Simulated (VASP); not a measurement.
# RbCl (Pm-3m) in VASP: further runs

Aim: see how the results for RbCl move with the level of theory and the settings. Levels: PBE, PBE+D2. Tasks: relaxation of cell and atoms.

All numbers are computed with VASP 6.6.1; they aren't measurements. Logs are shortened: lines on timing, memory, paths and dates and some standing lists are left out, and cuts for length are marked.

## 1. The crystal as given

Symmetry: Pm-3m, No. 221, cubic system. The conventional cell has a = 3.936 Å, b = 3.936 Å, c = 3.936 Å, α = 90.00°, β = 90.00°, γ = 90.00°. Rb (site symmetry m-3m) has 8 Cl at 3.41 Å as nearest neighbours. Around Cl (site symmetry m-3m) lie 8 Rb at 3.41 Å.

Measurements of this composition are mostly on another form, of space group No. 225.

## 2. Relaxation of cell and atoms, PBE

Contents of INCAR:

```
PREC = Accurate ; ENCUT = 600
EDIFF = 1E-6 ; ISMEAR = -1
SIGMA = 0.05 ; LREAL = F
LASPH = T ; NELM = 100
ALGO = Normal ; ISIF = 3
LWAVE = F ; LCHARG = F
GGA = PE ; IBRION = 2
NSW = 40 ; EDIFFG = -0.01
```

Contents of KPOINTS:

```
regular mesh
0
Gamma
  7 7 7
```

Contents of POSCAR:

```
RbCl
1.0
    3.9359705100      0.0000000000      0.0000000000
    0.0000000000      3.9359705100      0.0000000000
    0.0000000000      0.0000000000      3.9359705100
Rb Cl
1 1
Direct
    0.0000000000      0.0000000000      0.0000000000
    0.5000000000      0.5000000000      0.5000000000
```

Potentials or basis: VASP PAW PBE potentials, release 64 (Rb_sv, Cl).

Launch:

```
cat potpaw_PBE.64/Rb_sv/POTCAR potpaw_PBE.64/Cl/POTCAR > POTCAR
mpirun -np 1 vasp_std > vasp.out
```

OUTCAR:

```text
PREC = Accurate
   ENCUT = 600
   EDIFF = 1E-6
   ISMEAR = -1
   LREAL = F
   LASPH = T
   NELM = 100
   ISIF = 3
   GGA = PE
   IBRION = 2
   NSW = 40
   EDIFFG = -0.01

 ion  position               nearest neighbor table
   1  0.000  0.000  0.000-   2 3.41   2 3.41   2 3.41   2 3.41   2 3.41   2 3.41   2 3.41   2 3.41

   2  0.500  0.500  0.500-   1 3.41   1 3.41   1 3.41   1 3.41   1 3.41   1 3.41   1 3.41   1 3.41

  LATTYP: Found a simple cubic cell.
 ALAT       =     3.9359705100

  Lattice vectors:

 A1 = (   3.9359705100,   0.0000000000,   0.0000000000)
 A2 = (   0.0000000000,   3.9359705100,   0.0000000000)
 A3 = (   0.0000000000,   0.0000000000,   3.9359705100)

Analysis of symmetry for initial positions (statically):
=====================================================================
 Subroutine PRICEL returns:
 Original cell was already a primitive cell.

 Routine SETGRP: Setting up the symmetry group for a
 simple cubic supercell.

 Subroutine GETGRP returns: Found 48 space group operations
 (whereof 48 operations were pure point group operations)
 out of a pool of 48 trial point group operations.

The static configuration has the point symmetry O_h .

Analysis of symmetry for dynamics (positions and initial velocities):
=====================================================================
 Subroutine PRICEL returns:
 Original cell was already a primitive cell.

 Routine SETGRP: Setting up the symmetry group for a
 simple cubic supercell.

 Subroutine GETGRP returns: Found 48 space group operations
 (whereof 48 operations were pure point group operations)
 out of a pool of 48 trial point group operations.

The dynamic configuration has the point symmetry O_h .

 Subroutine INISYM returns: Found 48 space group operations
 (whereof 48 operations are pure point group operations),
 and found     1 'primitive' translations

----------------------------------------------------------------------------------------

                                     Primitive cell

  volume of cell :      60.9755

  direct lattice vectors                    reciprocal lattice vectors
     3.935970510  0.000000000  0.000000000     0.254066944  0.000000000  0.000000000
     0.000000000  3.935970510  0.000000000     0.000000000  0.254066944  0.000000000
     0.000000000  0.000000000  3.935970510     0.000000000  0.000000000  0.254066944

  length of vectors
     3.935970510  3.935970510  3.935970510     0.254066944  0.254066944  0.254066944

  position of ions in fractional coordinates (direct lattice)
     0.000000000  0.000000000  0.000000000
     0.500000000  0.500000000  0.500000000

  ion indices of the primitive-cell ions
   primitive index   ion index
                 1           1
                 2           2

----------------------------------------------------------------------------------------

 KPOINTS: regular mesh

Automatic generation of k-mesh.
 Grid dimensions read from file:
 generate k-points for:    7    7    7

 Generating k-lattice:

  Cartesian coordinates                     Fractional coordinates (reciprocal lattice)
     0.036295278  0.000000000  0.000000000     0.142857143  0.000000000  0.000000000
     0.000000000  0.036295278  0.000000000     0.000000000  0.142857143  0.000000000
     0.000000000  0.000000000  0.036295278     0.000000000  0.000000000  0.142857143

  Length of vectors
     0.036295278  0.036295278  0.036295278

  Shift w.r.t. Gamma in fractional coordinates (k-lattice)
     0.000000000  0.000000000  0.000000000

 Subroutine IBZKPT returns following result:
 ===========================================

 Found     20 irreducible k-points:

 Following reciprocal coordinates:
            Coordinates               Weight
  0.000000  0.000000  0.000000      1.000000
  0.142857  0.000000  0.000000      6.000000
  0.285714  0.000000  0.000000      6.000000
  0.428571  0.000000  0.000000      6.000000
  0.142857  0.142857  0.000000     12.000000
  0.285714  0.142857  0.000000     24.000000
[... 12 lines left out ...]
  0.428571  0.428571  0.285714     24.000000
  0.428571  0.428571  0.428571      8.000000
   k-points           NKPTS =     20   k-points in BZ     NKDIM =     20   number of bands    NBANDS=     12
   number of dos      NEDOS =    301   number of ions     NIONS =      2
   total plane-waves  NPLWV =  32768
   dimension x,y,z NGX =    32 NGY =   32 NGZ =   32
   dimension x,y,z NGXF=    64 NGYF=   64 NGZF=   64
   ions per type =               1   1
   NGX,Y,Z   is equivalent  to a cutoff of  13.52, 13.52, 13.52 a.u.
   NGXF,Y,Z  is equivalent  to a cutoff of  27.03, 27.03, 27.03 a.u.
 SYSTEM =  unknown system
   PREC   = accura    normal or accurate (medium, high low for compatibility)
   ISTART =      0    job   : 0-new  1-cont  2-samecut
   ICHARG =      2    charge: 1-file 2-atom 10-const
   ISPIN  =      1    spin polarized calculation?
   LNONCOLLINEAR =      F non collinear calculations
   LSORBIT =      F    spin-orbit coupling
   LASPH  =      T    aspherical Exc in radial PAW
   ENCUT  =  600.0 eV  44.10 Ry    6.64 a.u.   7.86  7.86  7.86*2*pi/ulx,y,z
   NELM   =    100;   NELMIN=  2; NELMDL= -5     # of ELM steps
   EDIFF  = 0.1E-05   stopping-criterion for ELM
   LREAL  =      F    real-space projection
   EDIFFG = -.1E-01   stopping-criterion for IOM
   NSW    =     40    number of steps for IOM
   IBRION =      2    ionic relax: 0-MD 1-quasi-New 2-CG
   NFREE  =      1    steps in history (QN), initial steepest desc. (CG)
   ISIF   =      3    stress and relaxation
   ISYM   =      2    0-nonsym 1-usesym 2-fastsym
   POTIM  = 0.5000    time-step for ionic-motion
   TEBEG  =    0.0;   TEEND  =   0.0 temperature during run
   PSTRESS=    0.0 pullay stress
   NELECT =      16.0000    total number of electrons
   NUPDOWN=      -1.0000    fix difference up-down
   EMIN   =  10.00;   EMAX   =-10.00  energy-range for DOS
   EFERMI =   0.00;   METHOD = LEGACY
   ISMEAR =    -1;   SIGMA  =   0.05  broadening in eV -4-tet -1-fermi 0-gaus
   EFERMI_NEDOS =   21; number of points for ismear=-14 and -15
   IALGO  =     38    algorithm
   IMIX   =      4    mixing-type and parameters
     AMIX     =   0.40;   BMIX     =  1.00
     AMIX_MAG =   1.60;   BMIX_MAG =  1.00
  volume/ion in A,a.u.               =      30.49       205.74
  Fermi-wavevector in a.u.,A,eV,Ry     =   1.048085  1.980593 14.945745  1.098481
  Thomas-Fermi vector in A             =   2.182992
   LORBIT       =      0    0 simple, 1 ext, 2 COOP (PROOUT), +10 PAW based schemes
   GGA     = PE    functional components
   LHFCALC =     F    Hartree Fock is set to
   AEXX    =    0.0000 exact exchange contribution
   IVDW    =     0    specifies the selected vdW correction
   LEPSILON=     F    determine dielectric tensor
   LRPA    =     F    only Hartree local field effects (RPA)
 conjugate gradient relaxation of ions
 non-spin polarized calculation
  energy-cutoff  :      600.00
  volume of cell :       60.98
 maximum number of plane-waves:      2048
 NGX is ok and might be reduce to    32
   NGX = 15   NGY = 15   NGZ = 15

--------------------------------------- Ionic step        1  -------------------------------------------

 number of electron      15.9999998 magnetization

 Free energy of the ion-electron system (eV)
  ---------------------------------------------------
  ext. energy  EPLUGINS =         0.00000000
  ---------------------------------------------------
  free energy    TOTEN  =        -6.54414990 eV

  energy without entropy =       -6.54414990  energy(sigma->0) =       -6.54414990

------------------------ aborting loop because EDIFF is reached ----------------------------------------

  FORCE on cell =-STRESS in cart. coord.  units (eV):
  Direction    XX          YY          ZZ          XY          YZ          ZX
  --------------------------------------------------------------------------------------
  -------------------------------------------------------------------------------------
  Total        0.3695780      0.3695780      0.3695780      0.0000000     -0.0000000      0.0000000
  in kB        9.7109368      9.7109368      9.7109368      0.0000000     -0.0000000      0.0000000
  external PRESSURE =       9.7109368 kB  Pullay stress =       0.0000000 kB
[... 57 lines left out ...]
  energy  without entropy=       -6.5513240326  energy(sigma->0) =       -6.55132403

--------------------------------------- Ionic step        3  -------------------------------------------

 number of electron      16.0000001 magnetization

 E-fermi :  -0.0184     XC(G=0):  -7.8305

 val. band max:       -1.1017324512   @ k =   0.4286   0.4286   0.0000
 cond. band min:       3.5637577464   @ k =   0.0000   0.0000   0.0000
 fundamental gap:      4.6654901976
 Fermi energy:        -0.0184463002

 k-point     1 :       0.0000    0.0000    0.0000
  band No.  band energies     occupation
      1     -25.7795      2.00000
      2     -13.3707      2.00000
      3      -9.7200      2.00000
      4      -9.7200      2.00000
      5      -9.7200      2.00000
      6      -1.1829      2.00000
      7      -1.1829      2.00000
      8      -1.1829      2.00000
      9       3.5638      0.00000
     10       5.1981      0.00000
     11       5.1981      0.00000
     12       9.6387      0.00000
[... 316 lines left out ...]
  energy  without entropy=       -6.5515619365  energy(sigma->0) =       -6.55156194

--------------------------------------- Ionic step        4  -------------------------------------------

 number of electron      15.9999999 magnetization

 Free energy of the ion-electron system (eV)
  ---------------------------------------------------
  ext. energy  EPLUGINS =         0.00000000
  ---------------------------------------------------
  free energy    TOTEN  =        -6.55343820 eV

  energy without entropy =       -6.55343820  energy(sigma->0) =       -6.55343820

 E-fermi :   0.1501     XC(G=0):  -7.9277

 val. band max:       -1.0041662851   @ k =   0.4286   0.4286   0.0000
 cond. band min:       3.7539258747   @ k =   0.0000   0.0000   0.0000
 fundamental gap:      4.7580921598
 Fermi energy:         0.1500507074

 k-point     1 :       0.0000    0.0000    0.0000
  band No.  band energies     occupation
      1     -25.6363      2.00000
      2     -13.3023      2.00000
      3      -9.5702      2.00000
      4      -9.5702      2.00000
      5      -9.5702      2.00000
      6      -1.0834      2.00000
      7      -1.0834      2.00000
      8      -1.0834      2.00000
      9       3.7539      0.00000
     10       5.2872      0.00000
     11       5.2872      0.00000
     12       9.8166      0.00000
[... 312 lines left out ...]
  FREE ENERGIE OF THE ION-ELECTRON SYSTEM (eV)
  ---------------------------------------------------
  free  energy   TOTEN  =        -6.5534382025 eV

  energy  without entropy=       -6.5534382025  energy(sigma->0) =       -6.55343820

 reached required accuracy - stopping structural energy minimisation
```

It took 21 s on 1 thread of AMD EPYC 9R45 (Zen 5), shared host; peak memory 0.15 GiB.

Results:

* Free energy: -6.5534 eV
* Relaxed volume: 32.14 Å³/atom
* Relaxed cell: a = 4.006 Å, b = 4.006 Å, c = 4.006 Å, α = 90.00°, β = 90.00°, γ = 90.00°
* Space group after relaxing (to 0.05 Å): Pm-3m (No. 221)
* Energy gained by relaxing: 4.6 meV/atom
* Ionic steps: 4
* Pressure after relaxing: 0.0 GPa
* Band gap on the k mesh: 4.76 eV, indirect (least direct gap 4.84 eV)

Step by step:
```
step  energy change (eV)  largest force (eV/Å)  pressure (GPa)  volume (Å³)
   1              0.0000                0.0000            0.97        60.98
   2             -0.0072                0.0000            0.46        62.62
   3             -0.0074                0.0000           -0.38        65.76
   4             -0.0093                0.0000           -0.04        64.29
```

Final structure:
```
CELL_PARAMETERS angstrom
4.00600 0.00000 0.00000
0.00000 4.00600 0.00000
0.00000 0.00000 4.00600
ATOMIC_POSITIONS crystal
Rb 0.00000 0.00000 0.00000
Cl 0.50000 0.50000 0.50000
```

Caveat: an odd mesh through Γ misses points on the zone boundary, where band edges often lie.

[end of part 1 of 2]
